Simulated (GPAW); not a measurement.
InP:

```
In P
1.0
     0.00000    2.76883    2.76883
     2.76883    0.00000    2.76883
     2.76883    2.76883    0.00000
In P
1 1
Cartesian
  0.0000 0.0000 0.0000
  2.7688 2.7688 2.7688
```

Measurements of this composition are mostly on another form, of space group No. 216.

| Quantity | Value |
| --- | --- |
| Program | GPAW 26.7.0 |
| Task | single point |
| Functional | PBE |
| Potentials or basis | GPAW PAW data sets (gpaw-data 1.2.1) |
| Cutoff | 600 eV |
| Basis | pw |
| k mesh | 8 × 8 × 8 |
| Occupations | fermi-dirac, width 0.05 eV |
| Spin | no spin polarisation |

On this cell: pressure -0.3 GPa; largest force zero by symmetry; band gap on the k mesh none (metal or under the smearing width).

The same run follows on a disturbed copy (atoms moved at random, drawn with an rms of 0.05 Å):

```
CELL_PARAMETERS angstrom
0.00000 2.76883 2.76883
2.76883 0.00000 2.76883
2.76883 2.76883 0.00000
ATOMIC_POSITIONS crystal
In 0.98367 0.00357 0.00587
P 0.51503 0.50159 0.48772
```

Problem. What does the disturbed cell give?

Solution. The energy (extrapolated to zero smearing) moves by +4.9 meV/atom; pressure -0.1 GPa; largest force 0.192 eV/Å; band gap on the k mesh none (metal or under the smearing width).

Forces on the atoms (eV/Å):
```
In  -0.099  0.063  0.152
P    0.099 -0.063 -0.152
```

Stress tensor (GPa, compression positive):
```
-0.13  0.02  0.04
 0.02 -0.36 -0.02
 0.04 -0.02  0.34
```

Timing: of two timed runs behind this (PBE single point; inputs of 2 atoms), the shorter took 14 s of wall time and the longer 92 s, on one thread of Intel Xeon Platinum 8488C (Sapphire Rapids). The hosts were shared with other jobs.
